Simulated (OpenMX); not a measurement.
# GaAs in OpenMX: the effect of dispersion

GaAs:

```
As Ga
1.0
     2.67506    0.00000    0.00000
     0.00000    5.26948    0.00000
     0.00000    0.00000    2.82210
As Ga
1 1
Direct
  0.00000 0.00000 0.00061
  0.00000 0.50000 0.64939
```

Measurements of this composition are mostly on another form, of space group No. 216.

Alike in all runs:

```yaml
Program: OpenMX 3.8.5
Task: single point
Functional: PBE
Potentials_or_basis: OpenMX 2013 PBE set, As7.0-s3p2d2, Ga7.0-s3p2d2, grid cutoff 500 Ry
k_mesh: 7 × 5 × 7
Occupations: fermi-dirac, width 0.05 eV
Spin: no spin polarisation
```

Task: One run gave: pressure 1.7 GPa. Which dispersion did it use?
A. D4
B. none
C. D3
D. D3(BJ)

Result: B.

```csv
dispersion,pressure (GPa)
none,1.7
D3,-0.2
D3(BJ),-1.3
D4,-1.8
```

Caveats: the basis of atomic orbitals isn't converged, which shifts pressures, moduli and gaps; pairwise dispersion overbinds metals, which lowers pressure and volume (some runs).

Wall-clock times with 2 atoms in the input: PBE+D3 single point, 94 s; PBE+D4 single point, 95 s; PBE single point, 95 s; PBE+D3(BJ) single point, 95 s. They ran on one thread of Arm Neoverse V1. This isn't a like-for-like benchmark. The hosts were shared, so the times are rough.
